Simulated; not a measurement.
LaAs2

Computed with an electronic-structure code (plane waves, PAW, 500 eV cutoff): r²SCAN, scalar-relativistic, no spin polarisation, 6×4×4 k-mesh, Gaussian smearing of 0.05 eV; PAW files: the program's generated set soft_2.

```yaml
crystal:
  lattice:
    - [4.25950, 0.00000, 0.00268]
    - [0.00000, 6.97939, 0.00000]
    - [-3.06693, 0.00000, 10.27755]
  atoms:
    - { symbol: As, position: [0.46622, 0.34993, 0.16950] }
    - { symbol: As, position: [0.53378, 0.84993, 0.33050] }
    - { symbol: As, position: [0.53378, 0.65007, 0.83050] }
    - { symbol: As, position: [0.46622, 0.15007, 0.66950] }
    - { symbol: As, position: [0.28563, 0.62290, 0.45113] }
    - { symbol: As, position: [0.71437, 0.12290, 0.04887] }
    - { symbol: As, position: [0.71437, 0.37710, 0.54887] }
    - { symbol: As, position: [0.28563, 0.87710, 0.95113] }
    - { symbol: La, position: [0.91197, 0.68588, 0.13964] }
    - { symbol: La, position: [0.08803, 0.18588, 0.36036] }
    - { symbol: La, position: [0.08803, 0.31412, 0.86036] }
    - { symbol: La, position: [0.91197, 0.81412, 0.63964] }
```

The chain of runs began from a structure of the Materials Project database, expanded in volume; all values here are this work's own. Such entries can be computed or ordered models and not known phases.

The cell above was scaled in volume, and shape and atoms were relaxed at each volume within its symmetry. Energies are counted from the cell above.

```json
{"V (Å³/atom)": "24.448", "ΔE (meV/atom)": "8.92", "P from the stress (GPa)": "2.90"}
{"V (Å³/atom)": "24.957", "ΔE (meV/atom)": "2.16", "P from the stress (GPa)": "1.38"}
{"V (Å³/atom)": "25.466", "ΔE (meV/atom)": "0.00", "P from the stress (GPa)": "0.01"}
{"V (Å³/atom)": "25.976", "ΔE (meV/atom)": "1.98", "P from the stress (GPa)": "-1.23"}
{"V (Å³/atom)": "26.485", "ΔE (meV/atom)": "7.68", "P from the stress (GPa)": "-2.34"}
{"V (Å³/atom)": "27.249", "ΔE (meV/atom)": "22.34", "P from the stress (GPa)": "-3.78"}
```

Task: Do the energies and the pressures agree? Compare −ΔE/ΔV between neighbouring points (1 meV/Å³ = 0.1602 GPa) with the mean of their pressures.

Result: 
```json
{"interval (Å³/atom)": "24.45 to 24.96", "−ΔE/ΔV (GPa)": "2.1", "mean P (GPa)": "2.1"}
{"interval (Å³/atom)": "24.96 to 25.47", "−ΔE/ΔV (GPa)": "0.7", "mean P (GPa)": "0.7"}
{"interval (Å³/atom)": "25.47 to 25.98", "−ΔE/ΔV (GPa)": "-0.6", "mean P (GPa)": "-0.6"}
{"interval (Å³/atom)": "25.98 to 26.48", "−ΔE/ΔV (GPa)": "-1.8", "mean P (GPa)": "-1.8"}
{"interval (Å³/atom)": "26.48 to 27.25", "−ΔE/ΔV (GPa)": "-3.1", "mean P (GPa)": "-3.1"}
```
They differ by 0.02 GPa at most.

Task: What do the two routes give for V0, B0 and B0′?

Result: A third-order Birch–Murnaghan fit of the energies: V0 = 25.47 Å³/atom, B0 = 65 GPa, B0′ = 4.4. A polynomial of P in ln V, with B = −dP/d ln V at P = 0: V0 = 25.47 Å³/atom, B0 = 65 GPa, B0′ = 4.2.

B0·V0 = 64.9 GPa × 25.47 Å³ = 10.32 eV/atom sets the scale: near the minimum ΔE ≈ ½ B0 V0 x², with x = V/V0 − 1, and a pressure of 0.6 GPa squeezes the volume by about 1 %. At the ends of the curve: x = −4.0 % predicts 8.3 meV/atom and the run gives 8.9; x = +7.0 % predicts 25.2 meV/atom and the run gives 22.3. The lopsidedness is anharmonic: atoms resist being pushed together more than being pulled apart.

No spin–orbit coupling, a notable omission for heavy elements.

Wall times with 12 atoms in the input, where recorded: r2SCAN single point, 3.3 min; r2SCAN fixed-volume relaxation (5 runs), 3.6 to 4.1 min each. They ran on 4 threads of Arm Neoverse V1 or Intel Xeon Platinum 8259CL (Skylake/Cascade Lake). Launch command: `dft run input.yaml --threads 4 --pin off --max-ram 8192MiB --backend cpu --events-out ev --progress --plain --runs-dir out`. Each time covers all that its run computed. The hosts were shared, and the program was a development build.
